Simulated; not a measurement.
Runs of the program on BaZnAsF. Symmetry: P4/nmm, No. 129, tetragonal system. Conventional cell: a = 4.299 Å, b = 4.299 Å, c = 9.622 Å, α = 90.00°, β = 90.00°, γ = 90.00°. Ba (site symmetry 4mm) is surrounded by 4 F at 2.67 Å. As (site symmetry 4mm) is surrounded by 4 Zn at 2.63 Å. Zn (site symmetry -4m2) is surrounded by 4 As at 2.63 Å. Around F (site symmetry -4m2) lie 4 Ba at 2.67 Å and 4 F at 3.04 Å. The cell is a database's computed one.

```csv
task,level,cell,points for each segment of the path,gap on the mesh (eV),pressure (GPa),relaxed volume (Å³/atom),largest force (eV/Å)
band structure,PBEsol,as given,10,0.19,-3.9,-,0.29
relaxation of cell and atoms,PBEsol+D3(BJ),relaxed,-,0.20,0.0,19.85,-
relaxation of cell and atoms,PBEsol,relaxed,-,0.22,0.0,20.67,-
relaxation of cell and atoms,PBEsol+D4,relaxed,-,0.22,0.0,(a),-
single point,PBEsol,as given,-,0.19,-3.9,-,0.29
relaxation of cell and atoms,PBEsol+D3(BJ)+ATM,relaxed,-,0.20,0.0,19.94,-
```

Alike in all rows: potentials or basis built-in PAW; no spin polarisation; k mesh 6 × 6 × 3; cutoff (eV) 420; smearing fermi-dirac 0.05 eV.

Task: Fill in the values left out.

Result: (a) 20.28.

Caveats: spin-orbit coupling is left out, which moves the levels of the heavy elements; the PAW data sets come from PBE, with cores solved anew for the run's functional, which leaves a small shift of forces and pressure; odd divisions of the mesh miss points on the zone boundary, where band edges often lie, so the gap on the mesh can be too wide (some runs); the plane-wave basis is chosen anew once the cell has moved, so the energies of steps on either side of that aren't comparable (some runs).

A k mesh can miss the band edges, and the runs leave out spin-orbit coupling on As, Ba.

Not every run made on this cell is shown here.

Time and hardware: 6 timed runs behind this (inputs of 8 atoms) took 5.8 to 46 s of wall time each (median 42 s), on 4 threads of Arm Neoverse V1 or Intel Xeon Platinum 8488C (Sapphire Rapids). For example: PBEsol single point, 5.8 s; PBEsol band structure, 17 s; PBEsol+D3(BJ) cell relaxation, 42 s; PBEsol+D4 cell relaxation, 44 s; PBEsol cell relaxation, 46 s. Each time covers all that its run computed. The hosts were shared, and the program was a development build.
